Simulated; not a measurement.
CaSi2:

```xyz
3
Lattice="3.8500 0.0000 0.0000 -1.9250 3.3342 0.0000 0.0000 0.0000 5.2000" Properties=species:S:1:pos:R:3 pbc="T T T"
Ca    0.0000    0.0000    0.0000
Si    1.9250    1.1114    3.1200
Si    0.0000    2.2228    2.0800
```

Measurements of this composition are mostly on another form, of space group No. 166.

* Program: an electronic-structure code
* Task: relaxation of cell and atoms
* Functional: PBE
* Dispersion: D3(BJ)
* Potentials or basis: built-in PAW
* Cutoff: 420 eV (not typed: the program's choice for these potentials)
* k mesh: 8 × 8 × 5
* Occupations: fermi-dirac, width 0.05 eV
* Spin: no spin polarisation

At the start: volume 22.25 Å³/atom.

Where does the relaxation end?

It ends after 6 steps and the volume is 20.61 Å³/atom (-7.4 %); space group P-3m1 (No. 164, to 0.05 Å).

The path:
| step | energy change (eV) | largest force (eV/Å) | volume (Å³) |
| --- | --- | --- | --- |
| 1 | 0.0000 | 0.8531 | 66.75 |
| 2 | -0.1346 | 0.1373 | 64.53 |
| 3 | -0.1474 | 0.1417 | 60.17 |
| 4 | -0.1580 | 0.0317 | 61.94 |
| 5 | -0.1581 | 0.0019 | 61.82 |
| 6 | -0.1579 | 0.0019 | 61.82 |

Final structure:
```
Ca Si
1.0
     3.85865    0.00000    0.00000
    -1.92932    3.34169    0.00000
     0.00000    0.00000    4.79468
Ca Si
1 2
Direct
  0.00000 0.00000 0.00000
  0.66667 0.33333 0.58633
  0.33333 0.66667 0.41367
```

Caveat: the plane-wave basis is chosen anew once the cell has moved, so the energies of steps on either side of that aren't comparable.

The PBE+D3(BJ) cell relaxation behind this (3 atoms in its input) took 5.9 s of wall time on 2 threads of Intel Xeon Platinum 8488C (Sapphire Rapids), with a peak memory of 0.41 GiB. Launch command: `dft run input.yaml --threads 2 --pin off --max-ram 5632MiB --backend cpu --events-out ev --progress --plain --runs-dir out`. The host was shared with other jobs. The program was a development build.
